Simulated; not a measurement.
Structure: LaZn₃P₃ (P6_3/mmc) from a database structure, at its r2SCAN minimum. Space group P6_3/mmc (No. 194), hexagonal; a = 4.048 Å, c = 20.193 Å in the conventional setting, 20.47 Å³ an atom. La has 6 P at 2.96 Å; Zn has 3 P at 2.34 Å; Zn has 4 P at 2.39–2.48 Å; P has 3 Zn at 2.48 Å and 3 La at 2.96 Å; P has 5 Zn at 2.34–2.39 Å.

```
La Zn P
1.0
     4.04795    0.00000    0.00000
    -2.02398    3.50563    0.00000
     0.00000    0.00000   20.19347
La Zn P
2 6 6
Cartesian
  0.0000 0.0000 10.0967
  0.0000 0.0000 0.0000
  2.0240 1.1685 5.0484
  0.0000 2.3371 15.1451
  2.0240 1.1685 12.7504
  0.0000 2.3371 7.4431
  0.0000 2.3371 2.6536
  2.0240 1.1685 17.5398
  2.0240 1.1685 1.8187
  0.0000 2.3371 18.3748
  0.0000 2.3371 11.9154
  2.0240 1.1685 8.2780
  2.0240 1.1685 15.1451
  0.0000 2.3371 5.0484
```

The questions ask for values computed with an electronic-structure code on this geometry. No magnetic order and no zero-point or thermal motion.

**Question.** What gap does r2SCAN give, and where are the band edges?

**Answer.** r2SCAN gives an indirect gap of 0.37 eV, from Γ to M; the least direct gap is 1.35 eV at Γ.

**Question.** Estimate the gap with PBE on 12×12×2.

**Answer.** The PBE gap is indirect, 0.20 eV (Γ to M), below the direct gap of 1.01 eV at Γ. The gap differs by -0.17 eV from r2SCAN's.

**Question.** How does the gap change from r2SCAN to PBE+SOC (12×12×2)?

**Answer.** With PBE+SOC the valence top lies at Γ and the conduction bottom at M, 0.18 eV higher; the smallest vertical gap, at Γ, is 0.99 eV. Spin-orbit coupling itself accounts for -0.02 eV. The gap differs by -0.19 eV from r2SCAN's.

**Question.** How does the gap change from r2SCAN to HSE06 (6×6×2)?

**Answer.** HSE06 gives an indirect gap of 0.63 eV, from Γ to M; the least direct gap is 1.76 eV at M. The gap differs by +0.26 eV from r2SCAN's.

**Question.** How does the gap change from r2SCAN to PBE0 (6×6×2)?

**Answer.** The PBE0 gap is indirect, 1.27 eV (Γ to M), below the direct gap of 2.42 eV at M. The gap differs by +0.90 eV from r2SCAN's.

**Question.** How strongly does the crystal screen a field with clamped ions (r2SCAN)?

**Answer.** ε∞: 12.00 along x and y, 12.11 along z. Born charges, averaged over directions: La +4.02, Zn +1.81 to +2.01, P -3.56 to -2.74 e. The program notes that the ground state's band table doesn't vouch for all the bands that the response reads.

**Question.** What do these levels agree on?

**Answer.** r2SCAN covers 40 % of the step from PBE to HSE06. For gaps to 0.1 eV, spin-orbit coupling (up to 0.02 eV here) can be left out. All these functionals give a gap of the same kind, indirect.

**Question.** How do these values compare with experiment?

**Answer.**
Calculation and measurement side by side:
- Gap, measured 0.4 eV (indirect): r2SCAN 0.37 (-0.03), PBE 0.20 (-0.20), PBE+SOC 0.18 (-0.22), HSE06 0.63 (+0.23), PBE0 1.27 (+0.87) eV. Source: 0.4 eV (indirect optical gap from Kubelka-Munk plot (m=2); UV-Vis diffuse reflectance; powder; Tangent-line Kubelka-Munk gap assuming an indirect transition (m=2); polycrystalline sample with impurity-state absorption below the gap; “Photoinduced Kondo effect in CeZn3P3”, 2015, arxiv:1509.04909).
Measured gaps include zero-point and thermal shifts, optical ones also the exciton binding, and spin-orbit coupling, which only the levels marked +SOC hold. Reports marked as nanostructured, strained, doped, implanted or mixed samples, and transport gaps, were set aside.

The meshes of the hybrids are coarse, so their gaps aren't converged to the digits shown.

Timing: 8 timed runs behind this (inputs of 14 atoms) took 8.7 s to 4.9 min of wall time each (median 54 s), on one NVIDIA H100 GPU, with 2 threads of AMD EPYC 7R13 (Zen 3). Of these: r2SCAN single point, 8.7 s; PBE band structure, 44 s; PBE relaxation, 44 s; r2SCAN relaxation, 60 s; HSE06 single point, 4.8 min; PBE0 single point, 4.9 min. This isn't a like-for-like benchmark. The hosts were shared, and the program was a development build.
